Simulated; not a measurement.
Contact densities of RbH against volume

```
Rb H
1.0
     0.00000    3.01850    3.01850
     3.01850    0.00000    3.01850
     3.01850    3.01850    0.00000
Rb H
1 1
Direct
  0.00000 0.00000 0.00000
  0.50000 0.50000 0.50000
```

Atom numbers follow the list: Rb1, H2.

The cell is COD entry 9008709, as deposited and not checked against the literature; nothing was relaxed.

Level of theory: DFT, PBEsol, all-electron PAW with datasets made for the crystal, scalar-relativistic.

Settings: a Γ-centred 9×9×9 k mesh, Fermi–Dirac smearing of 0.01 eV, cutoff 200 eV (chosen by the program for this cell), no spin polarisation.

The contact density is the mean electron density over the nuclear volume; its changes follow the s electrons' response to bonding and compression. Changes below are taken from the unscaled cell, where it is 361414 e/Å³ at Rb1, 2.46462 e/Å³ at H2.

```csv
V/V(cell),P (GPa),Δρ(0) Rb1 (e/Å³),Δρ(0) H2 (e/Å³)
0.9400,0.1,?,0.03
0.9800,-0.4,?,0.01
1.0000,-0.6,0.00,0.00
1.0100,-0.7,-0.10,0.00
1.0400,-1.0,?,-0.02
```

What belongs in the row "1.0400", column "Δρ(0) Rb1 (e/Å³)"?

-0.39.

What belongs in the row "0.9400", column "Δρ(0) Rb1 (e/Å³)"?

0.66.

What belongs in the row "0.9800", column "Δρ(0) Rb1 (e/Å³)"?

0.21.

The datasets are made afresh for each cell, so very small changes are uncertain.

Cost: 5 timed runs behind this (inputs of 2 atoms) took 2.6 to 5.8 s of wall time each (median 3.2 s), on one thread of Arm Neoverse V1. Launch command: `dft run input.yaml --threads 1 --pin off --max-ram 3072MiB --backend cpu --events-out ev --progress --plain --runs-dir out`. The hosts were shared, so the times are rough. The program was a development build.
